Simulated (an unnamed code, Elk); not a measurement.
## TlI (Pm-3m): two all-electron programs compared

```
CELL_PARAMETERS angstrom
4.19800 0.00000 0.00000
0.00000 4.19800 0.00000
0.00000 0.00000 4.19800
ATOMIC_POSITIONS crystal
Tl 0.00000 0.00000 0.00000
I 0.50000 0.50000 0.50000
```

Cell and positions are as listed in the database, not relaxed. Both programs use LDA, scalar-relativistic bands, a 6×6×6 mesh for the density and a 12×12×12 mesh for the levels. Elk 11.2.3 with local patches: APW+lo, RKmax 7.5, extra and conduction local orbitals on the fine mesh. The unnamed code: LAPW with a basis error target of 1 meV/atom.

**Question.** Elk gives a gap of 1.471 eV and a least direct gap of 1.818 eV on the mesh. What does the unnamed code give?

**Answer.** 1.468 and 1.812 eV: differences of -3 and -6 meV.

**Question.** How do the interband spectra along x compare, as means of ε₂ over windows of 3 eV (independent particles; Gaussian lines of σ = 0.15 eV in the unnamed code, Lorentzian lines of half width 0.14 eV in Elk)?

**Answer.** 

```
window (eV)   Elk  unnamed  unnamed/Elk
     3 to 6  9.69   10.41        1.07
     6 to 9  3.27    3.23        0.99
    9 to 12  1.55    1.50        0.97
   12 to 15  1.08    1.07        0.99
   15 to 18  0.56    0.55        0.98
```

Lorentzian tails move some weight between windows, most of all next to a gap or a strong peak.

No band mass at Γ could be compared: the edges lie elsewhere.

Caveats: no spin-orbit coupling on heavy atoms; two errors of opposite sign act on the gap: semilocal levels put it low, and leaving out spin-orbit coupling puts it high by tenths of an eV.

Timing (inputs of 2 atoms), wall time on one thread of Arm Neoverse N1 or Arm Neoverse V2: LDA band structure in the unnamed code, 3.2 min. Time covers all that its run computed. The hosts were shared, and the unnamed code was a development build.
